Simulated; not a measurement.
# GdBi (Fm-3m): majority and minority states

The source of the geometry is a structure from the Materials Project; atoms and cell stay fixed.

Settings: PBE, 9×9×9 k mesh, Fermi–Dirac smearing of 0.08 eV. LAPW is all-electron LAPW. Site moments are integrated in spheres about the atoms. DFT+U (Dudarev's form): U = 4.0 eV on Gd f.

The input and its command:

```yaml
crystal:
  lattice:
    - [0.0, 3.1941487437, 3.1941487437]
    - [3.1941487437, 0.0, 3.1941487437]
    - [3.1941487437, 3.1941487437, 0.0]
  atoms:
    - { symbol: Gd, position: [0.0, 0.0, 0.0], spin: 7.0 }
    - { symbol: Bi, position: [0.5, 0.5, 0.5] }
magnetization:
  spin_polarized: true
kpoints:
  mp_grid: { grid: [9, 9, 9] }
scf:
  occupations: { method: fermi_dirac, width: 0.08 }
hamiltonian:
  xc: pbe
  pseudopotentials: { kind: all_electron, lapw: { basis_error: 0.0005 } }
  hubbard: { sites: [{ species: Gd, l: f, u_eff: 4 }] }
output:
  forces: true
  stress: true
  eigenvalues: true
  hubbard: { sites: [{ species: Gd, l: f }] }
  populations: true
  dos: { projected: true, de: 0.1, e_range: [-10, 8] }
```

Command: `dft run input.yaml --threads 1 --pin off --max-ram 3072MiB --backend cpu --events-out ev --progress --plain --runs-dir out`

Density of states, smoothed by a Gaussian of 0.15 eV:

| E − E_F (eV) | majority (states/eV/cell) | minority (states/eV/cell) |
| --- | --- | --- |
| -7.00 | 0.02 | 0.00 |
| -6.70 | 0.00 | 0.00 |
| -6.40 | 0.00 | 0.00 |
| -6.10 | 0.00 | 0.00 |
| -5.80 | 0.00 | 0.00 |
| -5.50 | 0.00 | 0.00 |
| -5.20 | 0.00 | 0.00 |
| -4.90 | 0.00 | 0.00 |
| -4.60 | 0.00 | 0.00 |
| -4.30 | 0.01 | 0.00 |
| -4.00 | 0.13 | 0.04 |
| -3.70 | 0.37 | 0.24 |
| -3.40 | 0.71 | 0.54 |
| -3.10 | 0.89 | 0.84 |
| -2.80 | 0.72 | 0.86 |
| -2.50 | 0.34 | 0.50 |
| -2.20 | 0.87 | 0.44 |
| -1.90 | 1.55 | 1.13 |
| -1.60 | 1.87 | 1.92 |
| -1.30 | 1.14 | 1.67 |
| -1.00 | 0.71 | 0.95 |
| -0.70 | 0.41 | 0.53 |
| -0.40 | 0.19 | 0.22 |
| -0.10 | 0.15 | 0.11 |
| 0.20 | 0.19 | 0.09 |
| 0.50 | 0.32 | 0.18 |
| 0.80 | 0.53 | 0.35 |
| 1.10 | 0.70 | 0.79 |
| 1.40 | 0.96 | 4.39 |
| 1.70 | 1.15 | 15.80 |
| 2.00 | 1.49 | 3.65 |
| 2.30 | 2.43 | 1.41 |
| 2.60 | 1.99 | 1.19 |
| 2.90 | 1.11 | 1.73 |
| 3.20 | 1.31 | 2.38 |
| 3.50 | 1.35 | 1.80 |
| 3.80 | 1.19 | 0.90 |
| 4.10 | 0.77 | 1.77 |
| 4.40 | 0.74 | 1.57 |

Problem. What spin moment does the cell carry?

Solution. 7.02 μB. Site moments (μB): Gd1 7.08, Bi2 -0.09.

Löwdin populations of d and f shells (filled inner shells left out):

```json
{"shell": "Gd1 5d", "up": "1.13", "down": "0.95"}
{"shell": "Gd1 4f", "up": "7.00", "down": "0.04"}
```

Further occupied bands lie below the window, the nearest with its top at -7.5 eV.

Spin–orbit coupling is left out although heavy atoms are present. With open f shells a run can end in a state that isn't the lowest. The magnetic state is the one that this cell and start allow. It needn't be the compound's measured order, which may need a larger cell or be absent.

Cost: the run behind this (2 atoms in its input) took 52 s on one thread of Arm Neoverse V2, with a peak memory of 0.6 GiB. The host was shared, and the program was a development build.
